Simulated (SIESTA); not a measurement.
# NbB2 under changes of volume

One of the cells (9.089 Å³/atom); the others are scaled copies at fixed shape and fractional positions:

```xyz
3
Lattice="3.0860 0.0000 0.0000 -1.5430 2.6726 0.0000 0.0000 0.0000 3.3060" Properties=species:S:1:pos:R:3 pbc="T T T"
Nb    0.0000    0.0000    0.0000
B     1.5430    0.8909    1.6530
B     0.0000    1.7817    1.6530
```

* Program: SIESTA 5.4.2
* Functional: PBE
* Potentials or basis: PseudoDojo 0.4 standard (PBE files)
* Basis: TZP (energy shift 0.002 Ry; radii capped at 9.5 bohr)
* Grid cutoff: 800 Ry
* Energy shift: 0.002 Ry
* k mesh: 10 × 10 × 8
* Occupations: fermi-dirac, width 0.05 eV
* Spin: no spin polarisation

```csv
volume (Å³/atom),energy over the lowest point (meV/atom),pressure (GPa)
8.543,?,?
8.725,40.39,22.4
8.907,19.23,15.1
9.089,5.93,8.5
9.271,0.00,2.1
9.452,0.90,-3.5
9.634,7.70,-8.3
```

Task: What does the run at 8.543 Å³/atom give?

Result: Energy over the lowest point 70.47 meV/atom; pressure 30.8 GPa.

Worked out: A Birch-Murnaghan fit of order 3 (a polynomial in V^(-2/3)) to the other rows has its minimum at 9.34 Å³/atom with B0 = V·E''(V) = 293 GPa and B' = 3.5 at fixed shape and positions, which overstates the stiffness. It gives 70.39 meV/atom at 8.543 Å³/atom, against the run's 70.47, and -dE/dV = 30.5 GPa, against 30.8.

Energies are extrapolated to zero smearing.

Caveats: semicore shells carry a single zeta, which can move pressures by several GPa and volumes by a few percent; the basis of atomic orbitals isn't converged, which shifts pressures, moduli and gaps.

Cost: 7 timed runs behind this (PBE single point; inputs of 3 atoms) took 5.5 to 7.3 min of wall time each (median 6.2 min), on one thread of Arm Neoverse V1. Launch command of the longest: `siesta < NbB2.fdf > NbB2.out 2>&1`. The hosts were shared with other jobs, which can slow a run.
